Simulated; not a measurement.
The system is TaRu.

```
CELL_PARAMETERS angstrom
3.18700 0.00000 0.00000
0.00000 3.18700 0.00000
0.00000 0.00000 3.18700
ATOMIC_POSITIONS crystal
Ta 0.50000 0.50000 0.50000
Ru 0.00000 0.00000 0.00000
```

| Item | Value |
| --- | --- |
| Program | unnamed code |
| Task | relaxation of cell and atoms |
| Functional | RPBE |
| Dispersion | D4 |
| Potentials or basis | built-in PAW |
| Cutoff | 420 eV (not typed: the program's choice for these potentials) |
| k mesh | 8 × 8 × 8 |
| Occupations | fermi-dirac, width 0.05 eV |
| Spin | no spin polarisation |

At the start: volume 16.19 Å³/atom.

Problem. Where does the relaxation end?

Solution. It ends after 4 steps and the volume is 15.79 Å³/atom (-2.4 %); space group Pm-3m (No. 221, to 0.05 Å).

Step by step:
| step | energy change (eV) | largest force (eV/Å) | volume (Å³) |
| --- | --- | --- | --- |
| 1 | 0.0000 | 0.0000 | 32.37 |
| 2 | -0.0151 | 0.0000 | 31.66 |
| 3 | -0.0153 | 0.0000 | 31.58 |
| 4 | -0.0149 | 0.0000 | 31.58 |

Final structure:
```xyz
2
Lattice="3.1609 0.0000 0.0000 0.0000 3.1609 0.0000 0.0000 0.0000 3.1609" Properties=species:S:1:pos:R:3 pbc="T T T"
Ta    1.5805    1.5805    1.5805
Ru    0.0000    0.0000    0.0000
```

Caveat: the plane-wave basis is chosen anew once the cell has moved, so the energies of steps on either side of that aren't comparable; pairwise dispersion overbinds metals, which lowers pressure and volume; the PAW data sets come from PBE, with cores solved anew for the run's functional, which leaves a small shift of forces and pressure.

Timing: the RPBE+D4 cell relaxation behind this (2 atoms in its input) took 8 s of wall time on 2 threads of Arm Neoverse N1, with a peak memory of 0.38 GiB. The command was `dft run input.yaml --threads 2 --pin off --max-ram 5632MiB --backend cpu --events-out ev --progress --plain --runs-dir out`. The host was shared, so the time is rough. The program was a development build.
